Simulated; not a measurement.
Ideal shear of a crystal plane in AlGaN2

Theory: DFT r2SCAN, scalar-relativistic, plane waves, PAW. The runs took a 500 eV cutoff, a Γ-centred 7×7×2 mesh and Gaussian smearing (0.05 eV). No spin polarisation. Energies are free energies at this smearing, counted from the undisturbed cell; pressure is positive in compression.

Reference structure (relaxed at this level; it needn't be the usual structure):

```
Al Ga N
1.0
    -3.13853    0.00000    0.00000
     0.00000   -3.13853    0.00000
     0.00000    0.00000   13.26707
Al Ga N
3 3 6
Direct
  0.50000 0.50000 0.12317
  0.50000 0.50000 0.45650
  0.50000 0.50000 0.78983
  0.00000 0.00000 0.28983
  0.00000 0.00000 0.62317
  0.00000 0.00000 0.95650
  0.50000 0.00000 0.20286
  0.50000 0.00000 0.53619
  0.50000 0.00000 0.86953
  0.00000 0.50000 0.04347
  0.00000 0.50000 0.37681
  0.00000 0.50000 0.71014
```

The cut lies on the cell's a–b face, a (0 0 1) plane (indices in the standard cell, whose axes needn't be the Cartesian ones shown) of area 9.85 Å², between layers 1.15 Å apart. Vector c is tilted by f times 1·a − 1·b (length 4.439 Å) with the atoms' Cartesian places fixed: one unrelaxed fault a cell. The traction is dγ/du, the slope of γ against the slip u in Å. Some rows repeat others by symmetry and weren't run.

```
     f  γ (mJ/m²) traction (GPa)
0.0000          0             0.0
0.0833        883            45.6
0.1667       3036            64.2
0.2500       5141            45.2
0.3333       6327            21.5
0.4167       6938            12.7
0.5000       7203             0.0
0.5833       6938           -12.7
0.6667       6327           -21.5
0.7500       5141           -45.2
0.8333       3036           -64.2
0.9167        883           -45.6
```

Problem. Read off the first barrier and the stress needed to climb it, and compare with Frenkel's sinusoid.

Solution. The first sampled maximum lies at f = 0.500, a slip of 2.22 Å, with γ ≈ 7203 mJ/m², which stands in for the unstable fault energy γ_us, and the steepest sampled slope before it is 64.2 GPa. A sinusoid γ = γ_us sin²(πu/λ) with its maximum there has λ = 4.44 Å and a largest slope πγ_us/λ = 51.0 GPa (1 mJ/m² per Å = 0.01 GPa).

Problem. Is there a metastable fault on this line?

Solution. Apart from points where γ returns to about zero, no local minimum shows among the samples, so at this sampling the line offers no fault for a dislocation to split on; a fault can still lie off the line.

The cut is rigid; relaxing the faces lowers these energies and usually the stresses.

Cost: 7 runs of about 6.7 core-minutes in all, on AMD EPYC 7R32 (Zen 2) (shared hosts).